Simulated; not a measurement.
# Gradients around a point defect in AlN with Si replacing Al

Defect: Si replacing Al, cell charge +1, 48 atoms; a supercell of AlN (wurtzite type, P6_3mc) built from a COD entry, with the ions relaxed around the defect (PBE).

```
Si Al N
1.0
     9.33000    0.00000    0.00000
    -3.11000    5.38668    0.00000
     0.00000    0.00000    9.96000
Si Al N
1 23 24
Direct
  0.22237 0.16660 0.00130
  0.22231 0.16672 0.49957
  0.22610 0.66975 0.00128
  0.22208 0.66655 0.50007
  0.55630 0.16556 0.00065
  0.55558 0.16716 0.50024
  0.55413 0.66748 0.00109
  0.55512 0.66593 0.50007
  0.88678 0.16234 0.00097
  0.88893 0.16636 0.50019
  0.88787 0.66842 0.00154
  0.88919 0.66720 0.50000
  0.10991 0.33431 0.24949
  0.11157 0.33147 0.74810
  0.11007 0.83062 0.24968
  0.11168 0.83593 0.74806
  0.44652 0.33476 0.24950
  0.44276 0.33212 0.74829
  0.44487 0.83387 0.25146
  0.44480 0.83369 0.74919
  0.77787 0.33333 0.25091
  0.77850 0.33430 0.74916
  0.77743 0.83309 0.25124
  0.77728 0.83247 0.74924
  0.22217 0.16657 0.18033
  0.22225 0.16668 0.68974
  0.22247 0.66684 0.19023
  0.22100 0.66572 0.69308
  0.55570 0.16667 0.19043
  0.55546 0.16791 0.69232
  0.55512 0.66656 0.19082
  0.55472 0.66486 0.69185
  0.88878 0.16617 0.19061
  0.88961 0.16685 0.69221
  0.88900 0.66710 0.19106
  0.89013 0.66790 0.69181
  0.11168 0.33286 0.43954
  0.11733 0.32447 0.94413
  0.11188 0.83477 0.43956
  0.11762 0.85163 0.94409
  0.44330 0.33230 0.43936
  0.43124 0.32323 0.94410
  0.44425 0.83343 0.44206
  0.44494 0.83430 0.94032
  0.77801 0.33355 0.44167
  0.78046 0.33659 0.94093
  0.77745 0.83300 0.44175
  0.77545 0.83002 0.94070
```

Sites (sets of like atoms) are named by element and the number of their first atom in this list.

The defect sits at fractional position (0.2224, 0.1666, 0.0013).

Computed with an electronic-structure code: DFT, PBE, plane waves and PAW (field gradients read without the response of the frozen cores, which leaves them typically 4 to 6 % off), scalar-relativistic, 420 eV cutoff, Γ-centred 3×4×3 k-points, Fermi–Dirac smearing 0.01 eV, cell charge +1.

C_Q = eQV_zz/h, which is 24.18 MHz for Q = 1 b and V_zz = 10²¹ V/m²; η = (V_xx − V_yy)/V_zz.

Moments used: Q(14N) = 20.44 mb; Q(27Al) = 146.6 mb. A dash for C_Q marks nuclei without such a moment.

**Question.** What gradients do the nuclei at and around the defect feel?

**Answer.** The run is not spin-polarised.

| site | atoms alike | distance (Å) | to the next image (Å) | V_zz (10²¹ V/m²) | η | C_Q (MHz) |
| --- | --- | --- | --- | --- | --- | --- |
| Si | 1 | 0.00 | 6.22 | -0.24 | 0.38 | – |
| N42 | 1 | 1.78 | 6.47 | 2.14 | 0.11 | 1.06 |
| N25 | 1 | 1.78 | 6.47 | 2.04 | 0.02 | 1.01 |
| N40 | 1 | 1.79 | 4.86 | 2.27 | 0.17 | 1.12 |
| N38 | 1 | 1.79 | 4.86 | 2.27 | 0.23 | 1.12 |
| Al17 | 1 | 3.06 | 6.92 | 1.00 | 0.64 | 3.55 |
| Al13 | 1 | 3.07 | 5.35 | 0.92 | 0.66 | 3.26 |
| Al15 | 1 | 3.07 | 5.35 | 0.93 | 0.63 | 3.31 |
| Al18 | 1 | 3.09 | 6.94 | 1.67 | 0.05 | 5.92 |
| Al16 | 1 | 3.09 | 5.39 | 1.73 | 0.11 | 6.12 |
| Al14 | 1 | 3.09 | 5.39 | 1.71 | 0.11 | 6.05 |
| N26 | 1 | 3.10 | 6.86 | 0.054 | 0.66 | 0.027 |
| Al10 | 1 | 5.86 | 5.88 | 0.62 | 0.41 | 2.18 |
| N45 | 1 | 6.46 | 6.47 | -0.081 | 0.94 | -0.040 |

The nearest sites are listed, then the nearest (where missing) and the farthest of each element: 14 of 48 sites, with |V_zz| up to 1.29 on the others.

In the pure host the sites of Al and N aren't cubic and carry a gradient already, which isn't given here, so their values aren't the defect's effect alone.

The impurity has 4 N at 1.78–1.79 Å.

The defect repeats with the cell of 48 atoms, so it feels its images. Al10 and N45 lie about as near to a second image as to the first, so V_zz and η there (zeros too) aren't those beside a lone defect. The shape of the repeated cell lowers the symmetry of the defect's site from 3m to 1, so η and the spread among like neighbours partly reflect the cell. A uniform background compensates the cell's charge. Where η is near 1 the sign of V_zz means little.

Time and hardware: the run behind this (48 atoms in its input) took 2.5 min of wall time on 4 threads of Intel Xeon Platinum 8259CL (Skylake/Cascade Lake), with a peak memory of 2.5 GiB. Command: `dft run input.yaml --threads 4 --pin off --max-ram 8192MiB --backend cpu --events-out ev --progress --plain --runs-dir out`. The machine was shared, so the time is rough. The program was a development build.
